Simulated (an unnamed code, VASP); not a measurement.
**Two plane-wave programs on Cr**

File INCAR:

```
SYSTEM = Cr
PREC     = Accurate       ! precision mode
ENCUT    = 520            ! plane-wave cutoff, eV
EDIFF    = 1E-7           ! SCF threshold, eV
ISMEAR   = 0              ! smearing method
SIGMA    = 0.15           ! smearing width, eV
LREAL    = .FALSE.        ! projectors in reciprocal space
LASPH    = .TRUE.         ! aspherical terms in the spheres
NELM     = 100            ! most SCF steps
ALGO     = Fast           ! electronic algorithm
ISIF     = 2              ! what is computed and relaxed
LWAVE    = .FALSE.        ! write WAVECAR
LCHARG   = .FALSE.        ! write CHGCAR
GGA      = PE             ! functional
NBANDS   = 12             ! bands
```

Contents of KPOINTS:

```
regular mesh
0
G
  26 26 26
  0 0 0
```

Contents of POSCAR:

```
Cr
1.0
   -1.4186886743      1.4186886743      1.4896231080
    1.4186886743     -1.4186886743      1.4896231080
    1.4186886743      1.4186886743     -1.4896231080
Cr
1
Direct
    0.0000000000      0.0000000000      0.0000000000
```

Input for the unnamed code:

```yaml
crystal:
  lattice:
    - [-1.4186886743, 1.4186886743, 1.489623108]
    - [1.4186886743, -1.4186886743, 1.489623108]
    - [1.4186886743, 1.4186886743, -1.489623108]
  atoms:
    - { symbol: Cr, position: [0.0, 0.0, 0.0] }
basis:
  ecutwfc: 420
kpoints:
  mp_grid: { grid: [26, 26, 26] }
hamiltonian:
  xc: pbe
scf:
  occupations: { method: gaussian, width: 0.15 }
output:
  forces: true
  stress: true
  eigenvalues: true
  write_density: true
  write_potential: true
  elf: true
  volumetric_format: npy
```

Alike in both runs: task single point; functional PBE; k mesh 26 × 26 × 26; occupations gaussian, width 0.15 eV; no spin polarisation.

|  | VASP | unnamed code |
| --- | --- | --- |
| version | VASP 6.6.1 | unnamed code |
| potentials or method | VASP PAW PBE potentials, release 64 (Cr_pv) | scalar-relativistic, plane waves, PAW |
| plane-wave cutoff (eV) | 520 | 420 |
| valence electrons in the cell | 12 | 14 |

```csv
,VASP,unnamed code,unnamed code less VASP
gap on the k mesh at the Fermi level (eV),none,none,-
pressure (GPa),-9.0,-8.6,+0.41
largest component of the traceless stress (GPa),9.77,9.83,+0.062
```

A gap of «none» marks a metal or a gap that the smearing closes. The two sets of potentials don't hold the same shells in valence.

Caveats: the run has no spin polarisation. Spin polarisation is off, so any magnetic state and its effect on volume and gap are missing.

Run times:

|  | unnamed code | VASP |
| --- | --- | --- |
| wall time | 11 s | not given |
| run on | 1 thread | 1 core |
| processor | Arm Neoverse V2 | Intel Xeon Platinum 8488C (Sapphire Rapids) |
| launch command | `dft run input.yaml --threads 1 --pin off --max-ram 2560MiB --backend cpu --events-out ev --progress --plain --runs-dir out` | `mpirun -np 1 vasp_std > vasp.out` |

Each time is that of a single run on a shared host, so it is rough. A run may also have computed things that aren't shown. The unnamed code was a development build.
